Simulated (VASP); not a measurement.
Write the native input for VASP 6.6.1 that does the following.

| Property | Result |
| --- | --- |
| Task | relaxation of cell and atoms |
| Functional | BLYP |
| Dispersion | D3(BJ) |
| Potentials or basis | VASP PAW PBE potentials, release 64 (Zr_sv, O) |
| Cutoff | 600 eV |
| k mesh | 7 × 7 × 5 |
| Occupations | fermi-dirac, width 0.05 eV |
| Spin | no spin polarisation |
| Further INCAR settings | ALGO = Normal; EDIFF = 1e-06; IBRION = 2; EDIFFG = -0.01; NSW = 60; ISIF = 3 |

The structure of ZrO2 lies in POSCAR:

```
ZrO2
1.0
    3.5961000000      0.0000000000      0.0000000000
    0.0000000000      3.5961000000      0.0000000000
    0.0000000000      0.0000000000      5.1770000000
Zr O
2 4
Direct
    0.5000000000      0.5000000000      0.5000000000
    0.0000000000      0.0000000000      0.0000000000
    0.5000000000      0.0000000000      0.7970000000
    0.5000000000      0.0000000000      0.2970000000
    0.0000000000      0.5000000000      0.7030000000
    0.0000000000      0.5000000000      0.2030000000
```

These files were run (other wordings do the same):

INCAR

```
PREC = Accurate
ENCUT = 600
EDIFF = 1E-6
ISMEAR = -1
SIGMA = 0.05
LREAL = F
LASPH = T
NELM = 60
ALGO = Normal
ISIF = 3
LWAVE = F
LCHARG = F
GGA = B5
ALDAX = 1.0
AGGAX = 1.0
AGGAC = 1.0
ALDAC = 0.0
IVDW = 12
VDW_S6 = 1.0
VDW_S8 = 2.6996
VDW_A1 = 0.4298
VDW_A2 = 4.2359
IBRION = 2
NSW = 60
EDIFFG = -0.01
```

KPOINTS

```
Automatic mesh
0
Gamma
  7 7 5
```

Potentials or basis: VASP PAW PBE potentials, release 64 (Zr_sv, O).

Launch:

```bash
$ cat potpaw_PBE.64/Zr_sv/POTCAR potpaw_PBE.64/O/POTCAR > POTCAR
$ mpirun -np 1 vasp_std > vasp.out
```

It gave:

```
Relaxed volume                         : 11.40 Å³/atom
Relaxed cell                           : a = 3.614 Å, b = 3.614 Å, c = 5.235 Å, α = 90.00°, β = 90.00°, γ = 90.00°
Space group after relaxing (to 0.05 Å) : P4_2/nmc (No. 137)
Energy gained by relaxing              : 2.8 meV/atom
Ionic steps                            : 10
Pressure after relaxing                : 0.0 GPa
Band gap on the k mesh                 : 4.05 eV, indirect (least direct gap 4.13 eV)
Dispersion energy per atom             : -0.579 eV
```

Caveat: the PAW data sets were made with another functional, which shifts forces and pressure a little; an odd mesh through Γ misses points on the zone boundary, where band edges often lie.

Run time: 5.6 min on 1 thread of Intel(R) Xeon(R) 6975P-C (Granite Rapids) (shared host), peak memory 0.22 GiB.
